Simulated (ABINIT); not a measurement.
AlP:

```
P Al
1.0
     0.00000    2.72550    2.72550
     2.72550    0.00000    2.72550
     2.72550    2.72550    0.00000
P Al
1 1
Direct
  0.75000 0.75000 0.75000
  0.00000 0.00000 0.00000
```

Program: ABINIT 10.8.3 (patched build). Alike in all runs: no spin polarisation; cell as given. Hardware: 4 MPI ranks on Arm Neoverse V2, on a shared host.

Order these runs on this cell by their wall time, lowest first.
A. task single point; level PBE; potentials or basis PseudoDojo NC SR PBE v0.4.1 standard; k mesh 6 × 6 × 6; cutoff (eV) 435; smearing fermi-dirac 0.05 eV
B. task single point; level PBE-EpsX; potentials or basis SPMS NC PBE v1.0; k mesh 8 × 8 × 8; cutoff (eV) 381; smearing fermi-dirac 0.05 eV; most SCF steps 60; thinning of the exchange mesh (fockdownsampling) 2 × 2 × 2; dielectric constant that sets the share 8.2606
C. task dielectric tensor; level PBE; potentials or basis PseudoDojo NC SR PBE v0.4.1 standard; k mesh 4 × 4 × 4, with 4 shifts; cutoff (eV) 435; smearing fixed; stop of the response cycle (tolvrs) 1e-08; acoustic sum rule (asr) 2

A (2.1 s), C (14 s), B (270 s).
